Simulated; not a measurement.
**GaP: band structure with exchange-only PBE**

Crystal: GaP.

```xyz
4
Lattice="3.8417 0.0000 0.0000 -1.9209 3.3270 0.0000 0.0000 0.0000 6.3329" Properties=species:S:1:pos:R:3 pbc="T T T"
Ga    0.0000    2.2180    0.0003
Ga    1.9209    1.1090    3.1668
P     0.0000    2.2180    2.3682
P     1.9209    1.1090    5.5346
```

Measurements of this composition are mostly on another form, of space group No. 216.

```
Program                             : unnamed code
Task                                : band structure
Functional                          : exchange-only PBE
Potentials or basis                 : built-in PAW
Cutoff                              : 420 eV (not typed: the program's choice for these potentials)
k mesh                              : 8 × 8 × 4
Occupations                         : fermi-dirac, width 0.05 eV
Spin                                : no spin polarisation
Path                                : [["G", "M", "K", "G", "A", "L", "H", "A"], ["L", "M"], ["K", "H"]]
Points for each segment of the path : 14
```

The pressure is 12.9 GPa and the largest force is 0.026 eV/Å. The band gap on the k mesh is 1.43 eV, direct. The band gap along the path is 1.43 eV, direct.

Forces on the atoms (eV/Å):
```
Ga   0.000  0.000  0.026
Ga   0.000  0.000  0.026
P    0.000  0.000 -0.026
P    0.000  0.000 -0.026
```

Stress tensor (GPa, compression positive):
```
12.85  0.00  0.00
 0.00 12.85  0.00
 0.00  0.00 13.09
```

Levels at the corners of the path, in eV from the valence-band top:
| point | band 14 | band 15 | band 16 | band 17 | band 18 | band 19 | band 20 | band 21 | band 22 | band 23 |
| --- | --- | --- | --- | --- | --- | --- | --- | --- | --- | --- |
| Γ | -1.23 | -1.23 | -0.18 | 0.00 | 0.00 | 1.43 | 1.82 | 3.69 | 3.69 | 4.07 |
| M | -5.66 | -4.13 | -2.72 | -2.40 | -1.20 | 1.65 | 2.91 | 3.92 | 4.71 | 5.91 |
| K | -6.13 | -4.60 | -3.06 | -3.06 | -2.82 | 2.39 | 4.95 | 4.95 | 6.99 | 7.00 |
| Γ | -1.23 | -1.23 | -0.18 | 0.00 | 0.00 | 1.43 | 1.82 | 3.69 | 3.69 | 4.07 |
| A | -4.00 | -0.69 | -0.69 | -0.69 | -0.69 | 2.19 | 2.19 | 4.47 | 4.47 | 4.47 |
| L | -6.68 | -2.16 | -2.16 | -2.08 | -2.08 | 1.78 | 1.78 | 3.19 | 3.19 | 6.97 |
| H | -6.67 | -3.88 | -3.88 | -1.73 | -1.73 | 2.56 | 2.56 | 4.95 | 4.95 | 6.39 |
| A | -4.00 | -0.69 | -0.69 | -0.69 | -0.69 | 2.19 | 2.19 | 4.47 | 4.47 | 4.47 |
| L | -6.68 | -2.16 | -2.16 | -2.08 | -2.08 | 1.78 | 1.78 | 3.19 | 3.19 | 6.97 |
| M | -5.66 | -4.13 | -2.72 | -2.40 | -1.20 | 1.65 | 2.91 | 3.92 | 4.71 | 5.91 |
| K | -6.13 | -4.60 | -3.06 | -3.06 | -2.82 | 2.39 | 4.95 | 4.95 | 6.99 | 7.00 |
| H | -6.67 | -3.88 | -3.88 | -1.73 | -1.73 | 2.56 | 2.56 | 4.95 | 4.95 | 6.39 |

Wall time 11 s on 2 threads of Arm Neoverse V2 (shared host), peak memory 0.37 GiB.

Caveat: the PAW data sets come from PBE, with cores solved anew for the run's functional, which leaves a small shift of forces and pressure.
